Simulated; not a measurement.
Point defect: Li on a Cs site in CsBr

The calculation used an electronic-structure code, DFT PBE, scalar-relativistic, plane waves, PAW. Run with 420 eV cutoff, 2×2×2 k-mesh, Gaussian smearing of 0.01 eV, collinear spin in charge +1, -1 alone.

Host crystal, relaxed:

```
CELL_PARAMETERS angstrom
4.38650 0.00000 0.00000
0.00000 4.38650 0.00000
0.00000 0.00000 4.38650
ATOMIC_POSITIONS crystal
Cs 0.00000 0.00000 0.00000
Br 0.50000 0.50000 0.50000
```

Supercell of 32 atoms, rows in host cell vectors: 2 2 0; 2 0 -2; 0 2 -2. Atoms relax at the host's cell, keeping the symmetry that the supercell leaves at the site. The cell is small, so energies carry finite-size errors of tenths of an eV. The host's Kohn–Sham gap is 4.26 eV. Atoms are taken from and returned to the elements' standard states. Charged cells are corrected for image charges with the computed static dielectric tensor (mean 9.5) and aligned with the host's potential at far atoms (alignment terms reach 0.40 eV; the program doubts the alignment in some charges, where it is up to 0.40 eV). No band-filling term is added, and the Fermi level counts from the host's valence band top.

Spin-orbit coupling is left out, which matters for the bands and energies of heavy elements.

Defect: Li on a Cs site at (0.000, 0.000, 0.000) of the host cell.

Question: What is the formation energy of the neutral defect?

Answer: 1.74 eV.

Question: Does the neutral defect carry a moment, and how do its surroundings relax?

Answer: The neutral run had no spin polarisation, so a moment wasn't tested. The nearest neighbours before are 8 Br at 3.80 Å; after relaxation the atoms near the site are 8 Br at 3.63 Å; the largest move is 0.17 Å.

Question: Charges +1, 0, -1 were computed. Which is stable where in the gap?

Answer: Among the charges computed the stable one is 0 at the valence band top, changing to -1 at 3.99 eV. In charge +1 the extra carrier would gain by moving to a band edge of the host, so it isn't bound in the gap. In charge +1 the cell has partly filled bands: a level of the defect may be part filled, the carrier may sit in the host's bands, or levels may cross between the k points, so transitions that involve it are doubtful. Levels between neighbouring charges: (+1/0) -0.06 eV, (0/-1) 3.99 eV.

Timing: 7 of the runs behind this took 3.3 s to 4.1 min of wall time each (median 14 s), on 1 to 4 threads of Arm Neoverse V2 (where recorded). For example: PBE single point, 14 s on 4 threads; PBE relaxation (3 runs), 43 s to 4.1 min each on 4 threads. Launch command of the longest: `dft run input.yaml --threads 4 --pin off --max-ram 6144MiB --backend cpu --events-out ev --progress --plain --runs-dir out`. The times give a sense of scale, and aren't a controlled comparison. Some machines were shared, so the times are rough. The program was a development build.
